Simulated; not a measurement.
**NbGa3: computed DOS**

```yaml
crystal:
  lattice:
    - [-1.89650, 1.89650, 4.35245]
    - [1.89650, -1.89650, 4.35245]
    - [1.89650, 1.89650, -4.35245]
  atoms:
    - { symbol: Nb, position: [0.00000, 0.00000, 0.00000] }
    - { symbol: Ga, position: [0.50000, 0.50000, 0.00000] }
    - { symbol: Ga, position: [0.75000, 0.25000, 0.50000] }
    - { symbol: Ga, position: [0.25000, 0.75000, 0.50000] }
```

The structure is an experimental refinement, used without relaxation.

Level of theory: DFT, PBE, all-electron LAPW, scalar-relativistic.

Settings: a Γ-centred 10×10×12 k mesh, Fermi–Dirac smearing of 0.05 eV, basis error target 1 meV/atom, no spin polarisation; this mesh doesn't keep the crystal's whole symmetry, which leaves small spurious terms.

States per eV and cell, averaged over 0.6 eV, from -11.8 to 6.0 eV, with energies (bin centres) from the Fermi level; empty bins are left out. The partial columns, the largest 5 alone, are projections on Löwdin-orthogonalised atomic shells (those that the program's projection atoms carry: the occupied ones and, for some elements, an empty d or f shell; other empty shells have no column), summed over atoms of an element. Weights on diffuse s and p shells depend on that basis and aren't pure angular character.

```
E (eV)  total  Ga 4p  Nb 4d  Ga 4s  Nb 5s  Ga 3d
 -11.6   0.17   0.03   0.00   0.09   0.05   0.00
 -11.0   0.36   0.11   0.00   0.17   0.06   0.00
 -10.4   0.52   0.20   0.01   0.24   0.05   0.00
  -9.8   0.63   0.26   0.02   0.28   0.04   0.00
  -9.2   0.75   0.32   0.04   0.33   0.03   0.01
  -8.6   0.77   0.32   0.07   0.32   0.02   0.01
  -8.0   1.13   0.46   0.16   0.45   0.02   0.01
  -7.4   0.82   0.34   0.13   0.32   0.01   0.01
  -6.8   0.77   0.30   0.14   0.30   0.01   0.01
  -6.2   1.19   0.44   0.20   0.49   0.03   0.01
  -5.6   1.22   0.42   0.25   0.49   0.03   0.01
  -5.0   0.97   0.33   0.23   0.37   0.02   0.01
  -4.4   0.93   0.45   0.21   0.23   0.02   0.01
  -3.8   1.65   0.88   0.47   0.22   0.04   0.01
  -3.2   1.59   0.87   0.50   0.16   0.02   0.01
  -2.6   2.99   1.51   1.22   0.18   0.02   0.02
  -2.0   2.77   1.23   1.35   0.13   0.01   0.02
  -1.4   2.30   0.84   1.34   0.07   0.01   0.02
  -0.8   1.19   0.30   0.83   0.03   0.00   0.01
  -0.2   0.71   0.11   0.57   0.01   0.00   0.00
   0.4   1.20   0.33   0.69   0.15   0.01   0.01
   1.0   3.03   0.77   1.73   0.40   0.06   0.01
   1.6   2.85   0.81   1.49   0.43   0.04   0.01
   2.2   2.62   0.77   0.98   0.69   0.07   0.01
   2.8   2.21   0.67   0.81   0.53   0.09   0.01
   3.4   1.94   0.73   0.55   0.45   0.09   0.00
   4.0   1.85   0.79   0.47   0.34   0.10   0.00
   4.6   2.21   1.07   0.43   0.35   0.12   0.00
   5.2   2.11   1.17   0.31   0.26   0.09   0.00
   5.8   1.43   0.85   0.16   0.16   0.05   0.00
```

Question: Which of the resolved shells contributes most within 0.3 eV of the Fermi level?

Answer: Nb 4d, with 79 % of all states there; Ga 4p follows with 17 %.

Question: Where is the centre of the filled Nb 4d states between -14 eV and the top of the filled states?

Answer: -2.73 eV from the Fermi level.

Timing: the run behind this (4 atoms in its input) took 6.6 min of wall time on one thread (processor not recorded). The program was a development build.
